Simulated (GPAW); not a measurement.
# SrAl2H2 (P-3m1) in GPAW: convergence with density grid spacing (A)

Aim: find how far density grid spacing (A) must go before the results for SrAl2H2 settle, at PBE. This setting moves, with any that are tied to it; all else stays.

Program: GPAW 26.7.0. These are calculated values, not measurements. Logs are shortened: lines on timing, memory, paths and dates and some standing lists are left out, and cuts for length are marked. The log counts tension as positive stress, the text compression.

### Step 1. The crystal as given

It takes space group P-3m1 (No. 164, trigonal). Conventional cell: a = 4.525 Å, b = 4.525 Å, c = 4.721 Å, α = 90.00°, β = 90.00°, γ = 120.00°. Sr (site symmetry -3m) has 6 H at 2.65 Å as nearest neighbours. Around Al (site symmetry 3m) lie 1 H at 1.71 Å. H (site symmetry 3m) has 1 Al at 1.71 Å as nearest neighbours.

### Step 2. With density grid spacing (A) 0.24

run.py

```python
from ase import Atoms
from ase.dft.bandgap import bandgap
from ase.io import write
from ase.units import GPa
from gpaw import GPAW, PW

atoms = Atoms(['Sr', 'Al', 'Al', 'H', 'H'],
              cell=[[4.5253, 0.0, 0.0],
                    [-2.26265, 3.9190247597, 0.0],
                    [0.0, 0.0, 4.7214]],
              scaled_positions=[[0.0, 0.0, 0.0],
                                [0.6666666667, 0.3333333333, 0.5411],
                                [0.3333333333, 0.6666666667, 0.4589],
                                [0.6666666667, 0.3333333333, 0.9024],
                                [0.3333333333, 0.6666666667, 0.0976]],
              pbc=True)

calc = GPAW(mode=PW(600),
            h=0.24,
            xc='PBE',
            kpts={'size': (5, 5, 4), 'gamma': True},
            occupations={'name': 'fermi-dirac', 'width': 0.05},
            nbands=21,
            convergence={'density': 1e-05, 'energy': 1e-05},
            maxiter=100,
            txt='gpaw.txt')
atoms.calc = calc
energy = atoms.get_potential_energy()
forces = atoms.get_forces()
stress = atoms.get_stress()
calc.write('gs.gpw')
write('result.traj', atoms)
print(f'Energy: {energy:.6f} eV')
print('Forces (eV/A):')
print(forces.round(4))
print('Stress (GPa):', (stress / GPa).round(3))
print('Fermi level:', round(calc.get_fermi_level(), 4), 'eV')
print(f'Gap: {bandgap(calc)[0]:.4f} eV, direct: {bandgap(calc, direct=True)[0]:.4f} eV')
```

Potentials or basis: GPAW PAW data sets (gpaw-data 1.2.1), pw.

Command:

```console
$ OMP_NUM_THREADS=1 python run.py
```

gpaw.txt:

```text
__  _  _
 | _ |_)|_||  |
 |__||  | ||/\| - 26.7.0

Input parameters:
  mode=PW(ecut=600.0),
  convergence={'density': 1e-05, 'energy': 1e-05},
  h=0.24,
  kpts=MonkhorstPack(size=(5, 5, 4), gamma=True),
  maxiter=100,
  nbands=21,
  occupations=Occupations(name='fermi-dirac', width=0.05),
  xc=XC(name='PBE')

Diagonalizing LCAO Hamiltonian
Converting LCAO to pw mode

             H

         Al  Al

         H

       Sr

Atoms  # Å, Bohr magnetons
|   | symbol |         x |        y |        z |    initial magnetic moments |
|---|--------|-----------|----------|----------|-----------------------------|
| 0 |     Sr |  0.000000 | 0.000000 | 0.000000 | ( 0.0000,  0.0000,  0.0000) |
| 1 |     Al |  2.262650 | 1.306342 | 2.554750 | ( 0.0000,  0.0000,  0.0000) |
| 2 |     Al | -0.000000 | 2.612683 | 2.166650 | ( 0.0000,  0.0000,  0.0000) |
| 3 |      H |  2.262650 | 1.306342 | 4.260591 | ( 0.0000,  0.0000,  0.0000) |
| 4 |      H | -0.000000 | 2.612683 | 0.460809 | ( 0.0000,  0.0000,  0.0000) |

Unit cell  # Å
| periodic |         x |        y |        z |  lengths |     angles |
|----------|-----------|----------|----------|----------|------------|
|      yes |  4.525300 | 0.000000 | 0.000000 | 4.525300 |  90.000000 |
|      yes | -2.262650 | 3.919025 | 0.000000 | 4.525300 |  90.000000 |
|      yes |  0.000000 | 0.000000 | 4.721400 | 4.721400 | 120.000000 |

Number of symmetries: 12
Symmetry operations  # r_c * U_cc + t_c -> r_c
|    | kind |            matrix            |
|----|------|------------------------------|
|  0 |  σ   |  1, 1, 0,  0,-1, 0,  0, 0, 1 |
|  1 |  S6  |  1, 1, 0, -1, 0, 0,  0, 0,-1 |
|  2 |  E   |  1, 0, 0,  0, 1, 0,  0, 0, 1 |
|  3 |  C2  |  1, 0, 0, -1,-1, 0,  0, 0,-1 |
|  4 |  C2  |  0, 1, 0,  1, 0, 0,  0, 0,-1 |
|  5 |  C3  |  0, 1, 0, -1,-1, 0,  0, 0, 1 |
|  6 |  S6  |  0,-1, 0,  1, 1, 0,  0, 0,-1 |
|  7 |  σ   |  0,-1, 0, -1, 0, 0,  0, 0, 1 |
|  8 |  σ   | -1, 0, 0,  1, 1, 0,  0, 0, 1 |
|  9 |  i   | -1, 0, 0,  0,-1, 0,  0, 0,-1 |
| 10 |  C3  | -1,-1, 0,  1, 0, 0,  0, 0, 1 |
| 11 |  C2  | -1,-1, 0,  0, 1, 0,  0, 0,-1 |

BZ-sampling:
  Number of BZ points: 100
  Number of IBZ points: 17

  Monkhorst-Pack size: [5, 5, 4]
  Monkhorst-Pack shift: [0.0, 0.0, 0.125]

K-points  # in reciprocal-cell coordinates
|     |                                coordinates |     weight |
|-----|--------------------------------------------|------------|
|   0 | (  0.00000000,   0.00000000,   0.00000000) | 0.01000000 |
|   1 | (  0.00000000,   0.00000000,   0.25000000) | 0.02000000 |
|   2 | (  0.00000000,   0.00000000,   0.50000000) | 0.01000000 |
|   3 | (  0.20000000,   0.00000000,  -0.25000000) | 0.06000000 |
|   4 | (  0.20000000,   0.00000000,   0.00000000) | 0.06000000 |
|   5 | (  0.20000000,   0.00000000,   0.25000000) | 0.06000000 |
|   6 | (  0.20000000,   0.00000000,   0.50000000) | 0.06000000 |
|   7 | (  0.40000000,  -0.20000000,   0.00000000) | 0.06000000 |
|   8 | (  0.40000000,  -0.20000000,   0.25000000) | 0.12000000 |
|   9 | (  0.40000000,  -0.20000000,   0.50000000) | 0.06000000 |
| ... |                                            |            |
|  16 | (  0.40000000,   0.40000000,   0.50000000) | 0.06000000 |

Plane wave coefficients: 2821
Cutoff: 600.0 eV

Spin-components: 1 (collinear spins)
Bands:           21
Projectors:      21
Spin-degeneracy: 2
Datatype:        complex128

Parallelization:
  kpt:    1
  domain: 1
  band:   1

Density:
  Valence electrons: 18.0
  Components: 1
  Grid points: [20 20 20]
  Charge: 0.0  # |e|

Potential:
  Grid points: [20 20 20]

species:
  Sr:
    name:    Strontium
    Z:       38.0
    valence: 10
    core:    28
    charge:  0.0  # [|e|]
    compensation charges:
      type: gauss
      rc: 0.40  # [Å]
      lmax: 2
    cutoffs:
      filter: 2.39  # [Å]
      core: 1.85  # [Å]
    projectors
    | kind |    occ | energy [eV] | rcut [Å] |
    |------|--------|-------------|----------|
    |   4s |  2.000 |     -40.883 |    1.291 |
    |   5s |  2.000 |      -3.525 |    1.291 |
    |   4p |  6.000 |     -22.826 |    1.291 |
    |    p |        |       4.386 |    1.291 |
    |    d |        |       0.000 |    1.254 |

    Using partial waves for Sr as LCAO basis

  Al:
    name:    Aluminium
    Z:       13.0
    valence: 3
    core:    10
    charge:  0.0  # [|e|]
    compensation charges:
      type: gauss
      rc: 0.34  # [Å]
      lmax: 2
    cutoffs:
      filter: 1.91  # [Å]
      core: 2.36  # [Å]
    projectors
    | kind |    occ | energy [eV] | rcut [Å] |
    |------|--------|-------------|----------|
    |   3s |  2.000 |      -7.753 |    1.085 |
    |   3p |  1.000 |      -2.712 |    1.085 |
    |    s |        |      19.459 |    1.085 |
    |    p |        |      24.499 |    1.085 |
    |    d |        |       0.000 |    1.085 |

    Using partial waves for Al as LCAO basis

  H:
    name:    Hydrogen
    Z:       1.0
    valence: 1
    core:    0
    charge:  0.0  # [|e|]
    compensation charges:
      type: gauss
      rc: 0.15  # [Å]
      lmax: 2
    cutoffs:
      filter: 0.85  # [Å]
      core: 0.53  # [Å]
    projectors
    | kind |    occ | energy [eV] | rcut [Å] |
    |------|--------|-------------|----------|
    |   1s |  1.000 |      -6.494 |    0.476 |
    |    s |        |      20.717 |    0.476 |
    |    p |        |       0.000 |    0.476 |

    Using partial waves for H as LCAO basis

Reference energy: -99728.596862  # eV

eigensolver:
  PPCG
  Converge bands: occupied
  niter=2

density mixing:
  MSR1-Mixer
  Pratt-step length: 0.05
  Maximum mixing coefficient: 0.75
  Old densities: 10
  SVD Regularization: 0.005
  Good broyden scale: 1.0
  Trust region scale: 1.0
  Backstep threshold: 4.0
  History deletion threshold: 6.0
  Fourier metric: weight=20.0, sigma=0.015

occupation numbers:
  Fermi-Dirac:
    width: 0.0500  # eV

poisson solver:
  ecut: 4800.0  # eV

xc functional:
[... 9 lines left out ...]
|iter     | |      energy | eigst |  dens |
|---------|-|-------------|-------|-------|
|iter:   1| |  -18.038473 | -0.19 |       |
|iter:   2| |  -17.940695 | -2.32 | -0.92 |
|iter:   3| |  -17.397500 | -1.93 | -0.96 |
|iter:   4| |  -17.380269 | -2.97 | -1.52 |
|iter:   5| |  -17.381026 | -4.81 | -2.12 |
|iter:   6| |  -17.381252 | -5.42 | -2.48 |
|iter:   7| |  -17.381254 | -6.94 | -3.45 |
|iter:   8| |  -17.381254c| -7.43c| -4.18 |
|iter:   9| |  -17.381254c| -7.97c| -4.72 |
|iter:  10| |  -17.381254c| -8.94c| -5.54c|

Converged in 10 steps
Energy contributions relative to reference atoms: (reference = -99728.596862)

Energy contributions:
  Kinetic:          18.728838
  Coulomb:         -14.470686
  Zero:             -0.241253
  External:          0.000000
  Xc:              -21.395791
  Entropy:          -0.004722
  Spinorbit:         0.000000
  ----------------------------
  Free energy:     -17.383615
  Extrapolated:    -17.381254

dipole moment: (-8.885728, -15.390532, -18.541567)  # |e|*Ang

Fermi level: 5.033
Eigenvalues  # (at kpt = [0.000, 0.000, 0.000])
| band index |      eig [eV] | occ [0-2] |
|------------|---------------|-----------|
|          0 |       -30.619 |     2.000 |
|          1 |       -12.678 |     2.000 |
|          2 |       -12.623 |     2.000 |
|          3 |       -12.623 |     2.000 |
|          4 |        -3.675 |     2.000 |
|          5 |         0.796 |     2.000 |
[... 9 lines left out ...]
|         15 |         9.546 |     0.000 |
|         16 |         9.546 |     0.000 |
|        ... |               |           |
|         20 |        12.182 |     0.000 |

No gap
No difference between direct/indirect transitions

Forces  # eV/Ang
|        x |        y |        z |
|----------|----------|----------|
|  0.00000 |  0.00000 |  0.00000 |  # Sr   0
|  0.00000 |  0.00000 | -0.13606 |  # Al   1
| -0.00000 | -0.00000 |  0.13606 |  # Al   2
| -0.00000 |  0.00000 |  0.08756 |  # H    3
|  0.00000 |  0.00000 | -0.08756 |  # H    4

Stress tensor  # eV/Ang^3
|         x |         y |         z |
|-----------|-----------|-----------|
| -0.002538 |  0.000000 |  0.000000 |
|  0.000000 | -0.002538 |  0.000000 |
|  0.000000 |  0.000000 | -0.003058 |

# Writing to gs.gpw (mode='')
```

stdout:

```text
Energy: -17.381254 eV
Forces (eV/A):
[[ 0.      0.      0.    ]
 [ 0.      0.     -0.1361]
 [-0.     -0.      0.1361]
 [-0.      0.      0.0876]
 [ 0.      0.     -0.0876]]
Stress (GPa): [-0.407 -0.407 -0.49   0.     0.     0.   ]
Fermi level: 5.0331 eV
Gap: 0.0000 eV, direct: 0.0000 eV
```

Wall time 11 s (1 thread of Arm Neoverse V1, shared host); peak memory 0.17 GiB.

What came out:

```
Free energy            : -17.3836 eV
Pressure               : 0.4 GPa
Largest force          : 0.136 eV/Å
Band gap on the k mesh : none (metal or under the smearing width)
```

### Step 3. With density grid spacing (A) 0.2

Changes to run.py since step 2:

```diff
@@ -18,3 +18,3 @@
 calc = GPAW(mode=PW(600),
-            h=0.24,
+            h=0.2,
             xc='PBE',
```

Potentials or basis: GPAW PAW data sets (gpaw-data 1.2.1), pw.

Command:

```console
$ OMP_NUM_THREADS=1 python run.py
```

Wall time 16 s (1 thread of Arm Neoverse V1, shared host); peak memory 0.17 GiB.

What came out:

```
Free energy            : -17.3817 eV
Pressure               : 0.4 GPa
Largest force          : 0.135 eV/Å
Band gap on the k mesh : none (metal or under the smearing width)
```

### Step 4. With density grid spacing (A) 0.17

Changes to run.py since step 3:

```diff
@@ -18,3 +18,3 @@
 calc = GPAW(mode=PW(600),
-            h=0.2,
+            h=0.17,
             xc='PBE',
```

Command:

```console
$ OMP_NUM_THREADS=1 python run.py
```

Run time: 19 s. Hardware: 1 thread of Arm Neoverse V1, shared host; peak memory 0.18 GiB.

Results:

* Free energy: -17.3814 eV
* Pressure: 0.4 GPa
* Largest force: 0.135 eV/Å
* Band gap on the k mesh: none (metal or under the smearing width)

### Step 5. With density grid spacing (A) 0.15

Changes to run.py since step 4:

```diff
@@ -18,3 +18,3 @@
 calc = GPAW(mode=PW(600),
-            h=0.17,
+            h=0.15,
             xc='PBE',
```

Command:

```console
$ OMP_NUM_THREADS=1 python run.py
```

It took 20 s on 1 thread of Arm Neoverse V1, shared host; peak memory 0.19 GiB.

It converged, with:

| Quantity | Value |
| --- | --- |
| Free energy | -17.3813 eV |
| Pressure | 0.4 GPa |
| Largest force | 0.135 eV/Å |
| Band gap on the k mesh | none (metal or under the smearing width) |

### Step 6. With density grid spacing (A) 0.13

Changes to run.py since step 5:

```diff
@@ -18,3 +18,3 @@
 calc = GPAW(mode=PW(600),
-            h=0.15,
+            h=0.13,
             xc='PBE',
```

Potentials or basis: GPAW PAW data sets (gpaw-data 1.2.1), pw.

Command:

```console
$ OMP_NUM_THREADS=1 python run.py
```

Wall time 36 s (1 thread of Arm Neoverse V1, shared host); peak memory 0.21 GiB.

The run converged. Its results:

| Property | Result |
| --- | --- |
| Free energy | -17.3813 eV |
| Pressure | 0.4 GPa |
| Largest force | 0.135 eV/Å |
| Band gap on the k mesh | none (metal or under the smearing width) |

### Step 7. With density grid spacing (A) 0.11

Changes to run.py since step 6:

```diff
@@ -18,3 +18,3 @@
 calc = GPAW(mode=PW(600),
-            h=0.13,
+            h=0.11,
             xc='PBE',
```

Command:

```console
$ OMP_NUM_THREADS=1 python run.py
```

It took 52 s on 1 thread of Arm Neoverse V1, shared host; peak memory 0.25 GiB.

The run converged. Its results:

```
Free energy            : -17.3812 eV
Pressure               : 0.4 GPa
Largest force          : 0.135 eV/Å
Band gap on the k mesh : none (metal or under the smearing width)
```

### Step 8. With density grid spacing (A) 0.09

Changes to run.py since step 7:

```diff
@@ -18,3 +18,3 @@
 calc = GPAW(mode=PW(600),
-            h=0.11,
+            h=0.09,
             xc='PBE',
```

Command:

```console
$ OMP_NUM_THREADS=1 python run.py
```

It took 94 s on 1 thread of Arm Neoverse V1, shared host; peak memory 0.39 GiB.

It converged, with:

```
Free energy            : -17.3812 eV
Pressure               : 0.4 GPa
Largest force          : 0.135 eV/Å
Band gap on the k mesh : none (metal or under the smearing width)
```

### Step 9. Result

```tsv
density grid spacing (A)	energy less the tightest run, at zero smearing (meV/atom)	SCF cycles	CPU time (s)	peak memory (GiB)
0.24	-0.49	10	11	0.17
0.2	-0.10	10	16	0.17
0.17	-0.05	10	19	0.18
0.15	-0.02	10	20	0.19
0.13	-0.01	10	36	0.21
0.11	-0.01	10	52	0.25
0.09	0.00	10	94	0.39
```

Against the tightest run, the energy stays within 1 meV/atom from 0.24 on. The tightest run that finished is the yardstick and may itself not be fully converged.
